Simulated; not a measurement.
# K3HS2O8: a single-point run

The task is a single point on K3HS2O8 that gives the gradients at the nuclei.

Program: an electronic-structure code. Level of theory: DFT, PBE, plane-wave PAW, default files, scalar-relativistic. These are calculated values, not measurements.

### 1 Starting point

It takes space group C2/m (No. 12, monoclinic). The conventional cell has a = 9.755 Å, b = 5.837 Å, c = 7.804 Å, α = 90.00°, β = 110.11°, γ = 90.00°. K (site symmetry m) is surrounded by 10 O at 2.91 to 3.07 Å. Around K (site symmetry 2/m) lie 10 O at 2.84 to 3.17 Å and 2 H at 2.92 Å. H (site symmetry 2/m) is surrounded by 2 O at 1.23 Å. S (site symmetry m) has 4 O at 1.48 to 1.56 Å as nearest neighbours. O (site symmetry 1) is surrounded by 1 S at 1.48 Å. O (site symmetry m) has 1 S at 1.48 Å as nearest neighbours. O (site symmetry m) is surrounded by 1 H at 1.23 Å.

Structure file:

```
K H S O
1.0
     4.87743   -2.91862    0.00000
     4.87743    2.91862    0.00000
    -2.68314    0.00000    7.32823
K H S O
3 1 2 8
Cartesian
  0.3365 0.0000 4.4844
  6.7352 0.0000 2.8438
  0.0000 0.0000 0.0000
  4.8774 0.0000 0.0000
  3.4756 0.0000 1.7042
  3.5962 0.0000 5.6240
  2.9301 -1.2269 5.1316
  2.9301 1.2269 5.1316
  5.0460 0.0000 5.3393
  4.1416 1.2269 2.1966
  4.1416 -1.2269 2.1966
  2.0257 0.0000 1.9889
  3.6623 0.0000 0.1553
  3.4094 0.0000 7.1729
```

### 2 Input and run

Contents of input.yaml:

```yaml
crystal:
  lattice:
    - [4.877428, -2.918623, 0.0]
    - [4.877428, 2.918623, 0.0]
    - [-2.683142, 0.0, 7.328229]
  atoms:
    - { symbol: K, position: [0.202815, 0.202815, 0.611936] }
    - { symbol: K, position: [0.797185, 0.797185, 0.388064] }
    - { symbol: K, position: [0.0, 0.0, 0.0] }
    - { symbol: H, position: [0.5, 0.5, 0.0] }
    - { symbol: S, position: [0.420255, 0.420255, 0.232551] }
    - { symbol: S, position: [0.579745, 0.579745, 0.767449] }
    - { symbol: O, position: [0.703164, 0.282801, 0.700249] }
    - { symbol: O, position: [0.282801, 0.703164, 0.700249] }
    - { symbol: O, position: [0.71769, 0.71769, 0.7286] }
    - { symbol: O, position: [0.296836, 0.717199, 0.299751] }
    - { symbol: O, position: [0.717199, 0.296836, 0.299751] }
    - { symbol: O, position: [0.28231, 0.28231, 0.2714] }
    - { symbol: O, position: [0.381264, 0.381264, 0.021197] }
    - { symbol: O, position: [0.618736, 0.618736, 0.978803] }
kpoints:
  mp_grid: { grid: [4, 4, 3] }
scf:
  occupations: { method: fermi_dirac, width: 0.02 }
  max_iter: 75
hamiltonian:
  xc: pbe
  pseudopotentials: { kind: paw }
output:
  forces: true
  stress: true
  populations: true
  efg:
    quadrupole_moments_barn: { K: 0.0603, H: 0.00285783, S: -0.0694, O: -0.02558 }
    contact_densities: true
basis:
  ecutrho_ratio: 1
```

The run is started by

```sh
dft run input.yaml --threads 1 --pin off --max-ram 2560MiB --backend cpu --events-out ev --progress --plain --runs-dir out
```

What happens when this is run?

This run ends as converged, with warnings (cutoff below recommended). Its log warns: «basis.ecutrho_ratio = 1 (ecutrho = 420 eV) is below the records' recommended 1680 eV»

In the input, basis.ecutrho_ratio is 1. The grid or cutoff for the density and potential is too coarse for the wavefunction basis: a density holds Fourier components up to twice the waves' wavevector.

To check: delete basis.ecutrho_ratio (the default then holds).

Time and hardware: of two timed runs behind this (inputs of 14 atoms), the shorter needed 19 s of wall time and the longer 29 s, on one thread of Arm Neoverse V1. The hosts were shared with other jobs. The program was a development build.
